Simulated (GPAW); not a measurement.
# CuO (P-1) in GPAW: band structure with r2SCAN

Aim: the band structure of CuO with r2SCAN.

All numbers are computed with GPAW 26.7.0; they aren't measurements. Logs are shortened: lines on timing, memory, paths and dates and some standing lists are left out, and cuts for length are marked. The log counts tension as positive stress, the text compression.

## 1. The structure

The typed cell holds 4 atoms: a = 2.880 Å, b = 2.880 Å, c = 5.176 Å, α = 89.81°, β = 89.81°, γ = 89.22°.

The cell comes from a database or a generator and needn't be the stable form of this composition.

## 2. Band structure, r2SCAN

run.py reads:

```python
from ase import Atoms
from ase.dft.bandgap import bandgap
from ase.io import write
from ase.units import GPa
from ase.parallel import parprint
from gpaw import GPAW, PW

atoms = Atoms(['Cu', 'Cu', 'O', 'O'],
              cell=[[2.8795009639, 0.0, 0.0],
                    [0.039072758, 2.8792794796, 0.0],
                    [0.0174953863, 0.0172449008, 5.1763391994]],
              scaled_positions=[[0.0, 0.5, 0.0],
                                [0.5, 0.0, 0.5],
                                [0.99842397, 0.00167178, 0.7498871],
                                [0.00157603, 0.99832822, 0.2501129]],
              pbc=True)

calc = GPAW(mode=PW(800),
            xc='MGGA_X_R2SCAN+MGGA_C_R2SCAN',
            kpts={'size': (6, 6, 4), 'gamma': True},
            occupations={'name': 'fermi-dirac', 'width': 0.05},
            nbands=33,
            convergence={'density': 1e-05, 'energy': 1e-05},
            maxiter=150,
            txt='gpaw.txt')
atoms.calc = calc
energy = atoms.get_potential_energy()
forces = atoms.get_forces()
stress = atoms.get_stress()
calc.write('gs.gpw')
write('result.traj', atoms)
parprint(f'Energy: {energy:.6f} eV')
parprint('Forces (eV/A):')
parprint(forces.round(4))
parprint('Stress (GPa):', (stress / GPa).round(3))
parprint('Fermi level:', round(calc.get_fermi_level(), 4), 'eV')
parprint(f'Gap: {bandgap(calc)[0]:.4f} eV, direct: {bandgap(calc, direct=True)[0]:.4f} eV')

path = atoms.cell.bandpath('GYFLI,I1ZF1,YX1,XGN,MG', npoints=80, eps=1e-4)
bs_calc = calc.fixed_density(kpts=path, symmetry='off', nbands=47,
                             convergence={'bands': 'CBM+6.0', 'eigenstates': 1e-6}, txt='bands.txt')
bs = bs_calc.band_structure()
bs.write('bs.json')
parprint(f'Gap on the path: {bandgap(bs_calc)[0]:.4f} eV')
```

Potentials or basis: GPAW PAW data sets (gpaw-data 1.2.1), pw.

Launch:

```sh
> OMP_NUM_THREADS=1 mpirun -n 4 gpaw python run.py
```

gpaw.txt:

```text
__  _  _
 | _ |_)|_||  |
 |__||  | ||/\| - 26.7.0

Input parameters:
  mode=PW(ecut=800.0),
  convergence={'density': 1e-05, 'energy': 1e-05},
  kpts=MonkhorstPack(size=(6, 6, 4), gamma=True),
  maxiter=150,
  nbands=33,
  occupations=Occupations(name='fermi-dirac', width=0.05),
  xc=XC(name='MGGA_X_R2SCAN+MGGA_C_R2SCAN')

Diagonalizing LCAO Hamiltonian
Converting LCAO to pw mode

              O

         O Cu

        Cu

Atoms  # Å, Bohr magnetons
|   | symbol |        x |        y |        z |    initial magnetic moments |
|---|--------|----------|----------|----------|-----------------------------|
| 0 |     Cu | 0.019536 | 1.439640 | 0.000000 | ( 0.0000,  0.0000,  0.0000) |
| 1 |     Cu | 1.448498 | 0.008622 | 2.588170 | ( 0.0000,  0.0000,  0.0000) |
| 2 |      O | 2.888148 | 0.017745 | 3.881670 | ( 0.0000,  0.0000,  0.0000) |
| 3 |      O | 0.047921 | 2.878779 | 1.294669 | ( 0.0000,  0.0000,  0.0000) |

Unit cell  # Å
| periodic |        x |        y |        z |  lengths |    angles |
|----------|----------|----------|----------|----------|-----------|
|      yes | 2.879501 | 0.000000 | 0.000000 | 2.879501 | 89.806512 |
|      yes | 0.039073 | 2.879279 | 0.000000 | 2.879545 | 89.806349 |
|      yes | 0.017495 | 0.017245 | 5.176339 | 5.176397 | 89.222525 |

Number of symmetries: 2
Symmetry operations  # r_c * U_cc + t_c -> r_c
|   | kind |            matrix            |
|---|------|------------------------------|
| 0 |  E   |  1, 0, 0,  0, 1, 0,  0, 0, 1 |
| 1 |  i   | -1, 0, 0,  0,-1, 0,  0, 0,-1 |

BZ-sampling:
  Number of BZ points: 144
  Number of IBZ points: 76

  Monkhorst-Pack size: [6, 6, 4]
  Monkhorst-Pack shift: [0.08333333333333333, 0.08333333333333333, 0.125]

K-points  # in reciprocal-cell coordinates
|     |                                coordinates |     weight |
|-----|--------------------------------------------|------------|
|   0 | (  0.00000000,   0.00000000,   0.00000000) | 0.00694444 |
|   1 | (  0.00000000,   0.00000000,   0.25000000) | 0.01388889 |
|   2 | (  0.00000000,   0.00000000,   0.50000000) | 0.00694444 |
|   3 | (  0.00000000,   0.16666667,  -0.25000000) | 0.01388889 |
|   4 | (  0.00000000,   0.16666667,   0.00000000) | 0.01388889 |
|   5 | (  0.00000000,   0.16666667,   0.25000000) | 0.01388889 |
|   6 | (  0.00000000,   0.16666667,   0.50000000) | 0.01388889 |
|   7 | (  0.00000000,   0.33333333,  -0.25000000) | 0.01388889 |
|   8 | (  0.00000000,   0.33333333,   0.00000000) | 0.01388889 |
|   9 | (  0.00000000,   0.33333333,   0.25000000) | 0.01388889 |
| ... |                                            |            |
|  75 | (  0.50000000,   0.50000000,   0.50000000) | 0.00694444 |

Plane wave coefficients: 2225
Cutoff: 800.0 eV

Spin-components: 1 (collinear spins)
Bands:           33
Projectors:      22
Spin-degeneracy: 2
Datatype:        complex128

Parallelization:
  kpt:    4
  domain: 1
  band:   1

Density:
  Valence electrons: 34.0
  Components: 1
  Grid points: [20 20 35]
  Charge: 0.0  # |e|

Potential:
  Grid points: [20 20 35]

species:
  Cu:
    name:    Copper
    Z:       29.0
    valence: 11
    core:    18
    charge:  0.0  # [|e|]
    compensation charges:
      type: gauss
      rc: 0.33  # [Å]
      lmax: 2
    cutoffs:
      filter: 2.06  # [Å]
      core: 2.43  # [Å]
    projectors
    | kind |    occ | energy [eV] | rcut [Å] |
    |------|--------|-------------|----------|
    |   4s |  1.000 |      -4.609 |    1.164 |
    |   4p |  0.000 |      -0.698 |    1.164 |
    |   3d | 10.000 |      -5.039 |    1.058 |
    |    s |        |      22.603 |    1.164 |
    |    p |        |      26.513 |    1.164 |
    |    d |        |      22.172 |    1.058 |

    Using partial waves for Cu as LCAO basis

  O:
    name:    Oxygen
    Z:       8.0
    valence: 6
    core:    2
    charge:  0.0  # [|e|]
    compensation charges:
      type: gauss
      rc: 0.21  # [Å]
      lmax: 2
    cutoffs:
      filter: 1.17  # [Å]
      core: 0.83  # [Å]
    projectors
    | kind |    occ | energy [eV] | rcut [Å] |
    |------|--------|-------------|----------|
    |   2s |  2.000 |     -23.961 |    0.688 |
    |   2p |  4.000 |      -9.029 |    0.598 |
    |    s |        |       3.251 |    0.688 |
    |    p |        |      18.182 |    0.598 |
    |    d |        |       0.000 |    0.619 |

    Using partial waves for O as LCAO basis

Reference energy: -94124.608285  # eV

eigensolver:
  PPCG
  Converge bands: occupied
  niter=2

density mixing:
  MSR1-Mixer
  Pratt-step length: 0.05
  Maximum mixing coefficient: 0.75
  Old densities: 10
  SVD Regularization: 0.005
  Good broyden scale: 1.0
  Trust region scale: 1.0
  Backstep threshold: 4.0
  History deletion threshold: 6.0
  Fourier metric: weight=20.0, sigma=0.015

occupation numbers:
  Fermi-Dirac:
    width: 0.0500  # eV

poisson solver:
  ecut: 6400.0  # eV

xc functional:
  name: MGGA_X_R2SCAN+MGGA_C_R2SCAN with 2 nearest neighbor stencil

convergence criteria:
- Maximum integral of absolute [dens]ity change: 1e-05 electrons / valence electron
- Maximum [total energy] change in last 3 cyles: 1e-05 eV / valence electron
- Maximum integral of absolute [eigenst]ate change: 4e-08 eV^2 / valence electron
maximum number of iterations: 150

SCF iterations
|iter     | |      energy | eigst |  dens |
|---------|-|-------------|-------|-------|
|iter:   1| |  -46.247527 | +0.25 |       |
|iter:   2| |  -37.566562 | -0.98 | -0.89 |
|iter:   3| |  -34.690039 | -1.39 | -0.98 |
|iter:   4| |  -34.684366 | -2.27 | -1.44 |
|iter:   5| |  -34.716143 | -3.13 | -1.59 |
|iter:   6| |  -34.703552 | -2.90 | -1.63 |
|iter:   7| |  -34.708219 | -3.25 | -2.07 |
|iter:   8| |  -34.708623 | -4.67 | -2.83 |
|iter:   9| |  -34.708804 | -4.88 | -3.11 |
|iter:  10| |  -34.708800c| -7.21 | -3.91 |
|iter:  11| |  -34.708798c| -8.02c| -4.37 |
|iter:  12| |  -34.708798c| -7.99c| -5.04c|

Converged in 12 steps
Energy contributions relative to reference atoms: (reference = -94124.608285)

Energy contributions:
  Kinetic:          15.088242
  Coulomb:         -18.796797
  Zero:              0.507723
  External:          0.000000
  Xc:              -31.500929
  Entropy:          -0.014074
  Spinorbit:         0.000000
  ----------------------------
  Free energy:     -34.715836
  Extrapolated:    -34.708798

dipole moment: (-6.342753, -6.257920, -11.182365)  # |e|*Ang

Fermi level: 5.895
Eigenvalues  # (at kpt = [0.000, 0.000, 0.000])
| band index |      eig [eV] | occ [0-2] |
|------------|---------------|-----------|
|          0 |       -15.301 |     2.000 |
|        ... |               |           |
|          8 |         2.252 |     2.000 |
|          9 |         2.481 |     2.000 |
|         10 |         2.901 |     2.000 |
|         11 |         3.203 |     2.000 |
|         12 |         3.214 |     2.000 |
|         13 |         3.217 |     2.000 |
[... 8 lines left out ...]
|         22 |        21.357 |     0.000 |
|         23 |        21.378 |     0.000 |
|        ... |               |           |
|         32 |        32.202 |     0.000 |

No gap
No difference between direct/indirect transitions

Forces  # eV/Ang
|        x |        y |        z |
|----------|----------|----------|
|  0.00000 |  0.00000 |  0.00000 |  # Cu   0
|  0.00000 |  0.00000 |  0.00000 |  # Cu   1
|  0.00443 | -0.00602 |  0.00935 |  # O    2
| -0.00443 |  0.00602 | -0.00935 |  # O    3

Stress tensor  # eV/Ang^3
|         x |         y |         z |
|-----------|-----------|-----------|
| -0.010049 |  0.000134 | -0.000006 |
|  0.000134 | -0.009806 | -0.000090 |
| -0.000006 | -0.000090 | -0.002888 |

# Writing to gs.gpw (mode='')
```

It took 1.8 min on 4 MPI ranks of Arm Neoverse V1, shared host; peak memory 0.36 GiB.

What came out:

| Item | Value |
| --- | --- |
| Free energy | -34.7158 eV |
| Pressure | 1.2 GPa |
| Largest force | 0.012 eV/Å |
| Band gap along the path | none (metal or under the smearing width) |

Forces in eV/Å, atoms in the order of the input:
```
Cu   0.000  0.000  0.000
Cu   0.000  0.000  0.000
O    0.004 -0.006  0.009
O   -0.004  0.006 -0.009
```

Stress tensor (GPa, compression positive):
```
 1.61 -0.02  0.00
-0.02  1.57  0.01
 0.00  0.01  0.46
```

Levels at the corners of the path, in eV from the Fermi level:
```csv
point,band 13,band 14,band 15,band 16,band 17,band 18,band 19,band 20
Γ,-2.68,-2.68,-2.59,-2.31,0.64,0.68,1.75,6.63
Y,-2.66,-2.65,-1.62,-1.39,-1.38,1.22,2.39,7.45
F,-2.24,-2.23,-1.61,-1.61,-0.48,-0.43,4.21,4.29
L,-2.23,-2.23,-1.61,-1.61,-0.45,-0.45,4.25,4.25
I,-2.24,-2.23,-1.61,-1.61,-0.45,-0.45,4.26,4.26
I1,-2.24,-2.23,-1.61,-1.61,-0.45,-0.45,4.26,4.26
Z,-2.64,-2.63,-1.78,-1.78,0.09,0.09,3.87,3.87
F1,-2.24,-2.23,-1.61,-1.61,-0.48,-0.43,4.21,4.29
Y,-2.66,-2.65,-1.62,-1.39,-1.38,1.22,2.39,7.45
X1,-2.66,-2.65,-1.62,-1.39,-1.38,1.22,2.40,7.44
X,-2.66,-2.65,-1.62,-1.39,-1.38,1.22,2.40,7.44
Γ,-2.68,-2.68,-2.59,-2.31,0.64,0.68,1.75,6.63
N,-2.60,-2.19,-1.79,-1.73,0.23,0.45,3.80,6.43
M,-2.75,-2.67,-2.28,-2.00,-0.15,0.67,4.53,6.37
Γ,-2.68,-2.68,-2.59,-2.31,0.64,0.68,1.75,6.63
```

Caveat: the k mesh is coarse (spacing up to 0.36 Å⁻¹), so the values aren't converged; with this Cu data set, volumes or pressures lay over 1.5 % or 2 GPa off other programs in two to four cells of ten; the PAW data sets were made with another functional, which shifts forces and pressure a little; the run has no spin polarisation; semilocal functionals often make such compounds metallic where correlation or magnetic order opens a gap, which also shifts bond lengths.
